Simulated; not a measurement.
**Ti₃AlC₂: pressure against volume**

Ti₃AlC₂, P6_3/mmc, a = 3.069 Å, c = 18.632 Å. The structure is a COD entry; whether it is the stable form wasn't checked. The program: r2SCAN, PAW, 500 eV, Γ-centred 12×12×2 mesh on 12 atoms, Gaussian smearing 0.10 eV; no spin polarisation. Shape and atoms are relaxed at each volume; pressure is positive in compression.

```
V (Å³/atom) P (GPa)
     11.145        ?
     11.525    19.33
     11.905    11.84
     12.285     5.44
     12.665     0.00
     13.045    -4.63
     13.425    -8.54
     13.932   -12.77
```

Take V0 = 12.665 Å³/atom, fit the third-order Birch–Murnaghan form to the other rows, and predict the missing pressure.

With the Eulerian strain f = ½[(V0/V)^(2/3) − 1] and y = P/[3f(1 + 2f)^(5/2)], the form is the line y = B0 + 1.5 B0 (B0′ − 4) f. Rows (f, y): 0.03245, 169.7; 0.02106, 169.0; 0.01026, 168.0; -0.00976, 166.1; -0.01905, 164.7; -0.03079, 162.1. Means f = 0.0006950, y = 166.60; Σ(Δf)² = 0.003005, ΣΔfΔy = 0.3451; the slope is their ratio. y = 166.5 + 114.8 f GPa, so B0 = 166.5 GPa and B0′ = 4 + 2 × (114.8)/(3 × 166.5) = 4.46. At V = 11.145, f = 0.04449, y = 171.61 and P = 28.34 GPa. The run gave 28.07 GPa, so the fit is 0.27 GPa too high, a small miss on the scale of the series.

The overshoot at the smallest volume is systematic rather than scatter. The normalised pressure y rises with f in every fitted row, but ever more slowly: steeply among the expanded cells, and only from 169.0 to 169.7 between the two most compressed. A straight line averages over this curvature, so the expanded rows tilt it upward and it overshoots when extrapolated into compression. B0 is therefore better supported than B0′, which depends on the strain window and absorbs part of a missing higher-order term.

The stiffness itself fits a nanolaminate in which strong, directional Ti 3d–C 2p bonds in the carbide slabs resist compression, while the Ti–Al contacts between them are weaker and more metallic. Shorter bonds raise the repulsion and stiffen the solid. On expansion the Ti–Al layers probably open first, which would help explain the faster loss of stiffness there. The volume curve alone can't confirm this, since it doesn't separate the compressibility along c from that in the basal plane.

Wall time of the runs with 12 atoms in the input, where recorded: r2SCAN cell relaxation, 79 s on 2 threads of virtual AMD Turin (Zen 5); r2SCAN fixed-volume relaxation (7 runs), 2.9 to 4.4 min each on 2 threads of Intel Xeon at 2.5 GHz (Skylake/Cascade Lake). Launch command: `dft run input.yaml --threads 2 --pin off --max-ram 5120MiB --backend cpu --events-out ev --progress --plain --runs-dir out`. This isn't a like-for-like benchmark. The hosts were shared with other jobs. The program was a development build.
